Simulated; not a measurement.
**ScIr₂: course of a relaxation**

Theory: DFT PBEsol, scalar-relativistic, plane waves, PAW. Settings: 420 eV cutoff, 8×8×8 k-mesh, Gaussian smearing of 0.10 eV, no spin polarisation.

What was changed: strain along c alone, the other axes held, atoms relaxed: -3.0 %.

Spin–orbit coupling is left out, which can shift energies with elements as heavy as these.

Command:

```bash
dft run input.yaml --threads 1 --pin off --max-ram 2560MiB --backend cpu --events-out ev --progress --plain --runs-dir out
```

Input:

```yaml
crystal:
  lattice:
    - [-0.0549295425, 3.6070399601, 3.6619695026]
    - [3.6070399601, -0.0549295425, 3.6619695026]
    - [3.5521104176, 3.5521104176, 0.0]
  atoms:
    - { symbol: Sc, position: [0.4989898467, 0.4989898467, 0.5010101533] }
    - { symbol: Sc, position: [0.7510101533, 0.7510101533, 0.7489898467] }
    - { symbol: Ir, position: [0.125, 0.125, 0.125] }
    - { symbol: Ir, position: [0.625, 0.125, 0.125] }
    - { symbol: Ir, position: [0.125, 0.125, 0.625] }
    - { symbol: Ir, position: [0.125, 0.625, 0.125] }
basis:
  ecutwfc: 420
kpoints:
  mp_grid: { grid: [8, 8, 8] }
hamiltonian:
  xc: pbesol
scf:
  occupations: { method: gaussian, width: 0.1 }
output:
  forces: true
  stress: true
  eigenvalues: true
relax:
  adjacent_minimum: "off"
  f_tol: 0.008
  max_steps: 40
```

F is the free energy.

Steps:

```tsv
step	F − F(1) (eV)	largest force component (eV/Å)
1	0.0000	0.027
2	0.0001	0.044
3	0.0000	0.027
4	0.0001	0.044
5	-0.0001	0.000
```

Relaxed structure:

```xyz
6
Lattice="-0.0549 3.6070 3.6620 3.6070 -0.0549 3.6620 3.5521 3.5521 0.0000" Properties=species:S:1:pos:R:3 pbc="T T T"
Sc    3.5521    3.5521    3.6516
Sc    5.3282    5.3282    5.5033
Ir    0.8880    0.8880    0.9155
Ir    0.8606    2.6915    2.7465
Ir    2.6641    2.6641    0.9155
Ir    2.6915    0.8606    2.7465
```

It takes space group Imma (No. 74, orthorhombic). Conventional cell: a = 5.023 Å, b = 5.179 Å, c = 7.324 Å, α = 90.00°, β = 90.00°, γ = 90.00°. Around Sc (site symmetry mm2) lie 12 Ir at 2.97 to 3.05 Å and 4 Sc at 3.12 to 3.16 Å. Ir (site symmetry 2/m) has 6 Ir at 2.51 to 2.57 Å as nearest neighbours. Ir (site symmetry 2/m) is surrounded by 6 Ir at 2.57 to 2.59 Å.

The run converged. The run took 2.2 min on 1 thread of Arm Neoverse V2, on a shared host, peak memory 0.61 GiB.